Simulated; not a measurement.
FePt (Tetraferroplatinum):

```
CELL_PARAMETERS angstrom
2.72350 0.00000 0.00000
0.00000 2.72350 0.00000
0.00000 0.00000 3.72000
ATOMIC_POSITIONS crystal
Pt 0.50000 0.50000 0.50000
Fe 0.00000 0.00000 0.00000
```

| Item | Value |
| --- | --- |
| Program | unnamed code |
| Task | relaxation of cell and atoms |
| Functional | exchange-only PBE |
| Potentials or basis | built-in PAW |
| Cutoff | 420 eV (not typed: the program's choice for these potentials) |
| k mesh | 10 × 10 × 7 |
| Occupations | fermi-dirac, width 0.05 eV |
| Spin | collinear spin, ferromagnetic start |
| Starting moments | [0.0, 3.0] μB |

At the start: volume 13.80 Å³/atom.

Problem. Where does the relaxation end?

Solution. It ends after 7 steps and the volume is 16.31 Å³/atom (+18.2 %); space group P4/mmm (No. 123, to 0.05 Å); moment 3.62 μB per cell.

Step by step:
| step | energy change (eV) | largest force (eV/Å) | volume (Å³) |
| --- | --- | --- | --- |
| 1 | 0.0000 | 0.0000 | 27.59 |
| 2 | -0.4155 | 0.0000 | 31.67 |
| 3 | -0.4249 | 0.0000 | 32.33 |
| 4 | -0.4253 | 0.0000 | 32.51 |
| 5 | -0.4318 | 0.0000 | 32.51 |
| 6 | -0.4319 | 0.0000 | 32.62 |
| 7 | -0.4320 | 0.0000 | 32.62 |

Final structure:
```
CELL_PARAMETERS angstrom
2.88908 0.00000 0.00000
0.00000 2.88908 0.00000
0.00000 0.00000 3.90761
ATOMIC_POSITIONS crystal
Pt 0.50000 0.50000 0.50000
Fe 0.00000 0.00000 0.00000
```

Caveat: the volume moved by over 15 %; the plane-wave basis is chosen anew once the cell has moved, so the energies of steps on either side of that aren't comparable; the volume moved by +18 % from the deposited cell, more than functionals usually miss; the PAW data sets come from PBE, with cores solved anew for the run's functional, which leaves a small shift of forces and pressure.

Cost: the run behind this (2 atoms in its input) took 22 s of wall time on 2 threads of AMD EPYC 7B13 (Zen 3), with a peak memory of 0.48 GiB. Command: `dft run input.yaml --threads 2 --pin off --max-ram 5120MiB --backend cpu --events-out ev --progress --plain --runs-dir out`. The host was shared, so the time is rough. The program was a development build.
